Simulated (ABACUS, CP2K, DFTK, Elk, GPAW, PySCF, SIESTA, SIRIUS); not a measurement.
# Cost and result for the bulk modulus of Nb

**What was measured.** The bulk modulus of Nb (Im-3m) is reported as 169 GPa (arxiv:1910.08312). The runs below try to reproduce it.

The structure is cubic, space group Im-3m (No. 229). The conventional cell has a = 3.328 Å, b = 3.328 Å, c = 3.328 Å, α = 90.00°, β = 90.00°, γ = 90.00°. Around Nb (site symmetry m-3m) lie 8 Nb at 2.88 Å.

```tsv
rung	level	program and potentials	cutoff (eV)	k mesh	smearing	task	core time	chip	bulk modulus (GPa)	miss	notes
GGA	AM05	ABACUS, PseudoDojo NC SR 0.5 PBE standard, plane waves	1116	9 × 9 × 9	fermi-dirac 0.05	equation of state	-	Intel Xeon Platinum 8559C Emerald Rapids	180.8	+7.0 %	potentials made for PBE; fit through 4 volumes
GGA	PBE	SIRIUS, GBRV 1.5 PBE (ultrasoft)	557	9 × 9 × 9	fermi-dirac 0.05	eos task	-	Intel Xeon 6975P-C Granite Rapids	170.9	+1.1 %	-
GGA	PBE	SIRIUS, in-house norm-conserving set, PBE (scalar relativistic)	1127	9 × 9 × 9	fermi-dirac 0.05	eos task	-	Intel Xeon 6975P-C Granite Rapids	170.5	+0.9 %	-
GGA	PBE	SIRIUS, PseudoDojo 0.5 PBE standard (scalar relativistic)	1127	9 × 9 × 9	fermi-dirac 0.05	eos task	-	Intel Xeon 6975P-C Granite Rapids	170.6	+0.9 %	-
GGA	PBE	GPAW, GPAW PAW data sets (gpaw-data 1.2.1), other valence	600	11 × 11 × 11	fermi-dirac 0.05	equation of state	-	Arm Neoverse V1	176.2	+4.3 %	-
GGA	PBE	GPAW, GPAW PAW data sets (gpaw-data 1.2.1)	600	11 × 11 × 11	fermi-dirac 0.05	equation of state	-	Intel Xeon Platinum 8259CL Skylake/Cascade Lake	171.9	+1.7 %	-
GGA	PBEsol	SIRIUS, all-electron FP-LAPW, apw+lo standard	-	11 × 11 × 11	fermi-dirac 0.05	equation of state	-	Arm Neoverse V2	180.3	+6.7 %	-
GGA + dispersion	PBE+D3(BJ)	SIRIUS, all-electron FP-LAPW, apw+lo standard	-	11 × 11 × 11	fermi-dirac 0.05	equation of state	-	Arm Neoverse V2	179.3	+6.1 %	-
GGA + dispersion	PBE+D3(zero damping)	SIRIUS, all-electron FP-LAPW, apw+lo standard	-	11 × 11 × 11	fermi-dirac 0.05	equation of state	-	Arm Neoverse V2	179.6	+6.3 %	-
GGA + dispersion	PBE+D4	SIRIUS, all-electron FP-LAPW, apw+lo standard	-	11 × 11 × 11	fermi-dirac 0.05	equation of state	-	Arm Neoverse V2	174.5	+3.3 %	-
GGA	PBEsol	Elk, all-electron APW+lo, large basis	-	11 × 11 × 11	fermi-dirac 0.05	equation of state	-	Arm Neoverse V1	181.4	+7.3 %	-
GGA	PBEsol	SIESTA, files PseudoDojo sr-pbesol-0.4.1-standard, DZP (energy shift 0.003 Ry; two zetas on semicore shells)	-	11 × 11 × 11	fermi-dirac 0.05	equation of state	-	Arm Neoverse V1	187.0	+10.7 %	atomic basis
GGA	PBEsol	DFTK, PseudoDojo SR PBEsol 0.4.1 standard (PBEsol)	1116	11 × 11 × 11	fermi-dirac 0.05	equation of state	-	Intel Xeon Platinum 8375C Ice Lake	181.2	+7.2 %	-
GGA	PBEsol	CP2K, POTENTIAL_UZH Nb GTH-PBE-q13; TZVP-MOLOPT-PBE-GTH basis	-	11 × 11 × 11	fermi-dirac 0.05	equation of state	-	Arm Neoverse V1	177.6	+5.1 %	atomic basis; potentials made for PBE
GGA	PBE	PySCF, DZVP-MOLOPT-SR/GTH-PBE (potentials made for PBE)	-	4 × 4 × 4	fermi-dirac 0.05	equation of state	15 min	AMD EPYC 7R43 Zen 3	186.6	+10.4 %	coarse mesh; atomic basis
GGA	PBEsol	PySCF, DZVP-MOLOPT-SR/GTH-PBE (potentials made for PBE)	-	4 × 4 × 4	fermi-dirac 0.05	equation of state	27 min	Intel Xeon Skylake/Cascade Lake	200.5	+18.6 %	coarse mesh; atomic basis; potentials made for PBE
LDA	LDA	PySCF, DZVP-MOLOPT-SR/GTH-PBE (potentials made for PBE)	-	4 × 4 × 4	fermi-dirac 0.05	equation of state	28 min	Intel Xeon Skylake/Cascade Lake	208.7	+23.5 %	coarse mesh; atomic basis; potentials made for PBE
```

Times are single runs on shared hosts and different chips, so they are rough; meshes, cutoffs and the tasks' sizes weigh on the time. All rows: no spin polarisation. Smearing widths are in eV. The cell comes from a database and isn't always the measured one. For a metal such meshes aren't converged. Meshes differ between rows, which moves values too. Meshes are those of the run's cell of 1 atom unless a note names another. Misses use the values as printed. Runs on faulty files, with rough fits or with known faults for this quantity aren't shown. No row holds spin-orbit coupling.

By rung: GGA 170.5 to 181.4; GGA + dispersion 174.5 to 179.6; LDA on coarse meshes 208.7; GGA in atomic bases 177.6 to 187.0; GGA on coarse meshes 186.6 to 200.5 (GPa). Measured: 169 GPa (arxiv:1910.08312). Closest, coarse meshes and atomic bases left aside, is PBE with SIRIUS, in-house norm-conserving set, PBE (scalar relativistic) (+0.9 %). The runs are for a static lattice, while measurements hold temperature and zero-point motion.
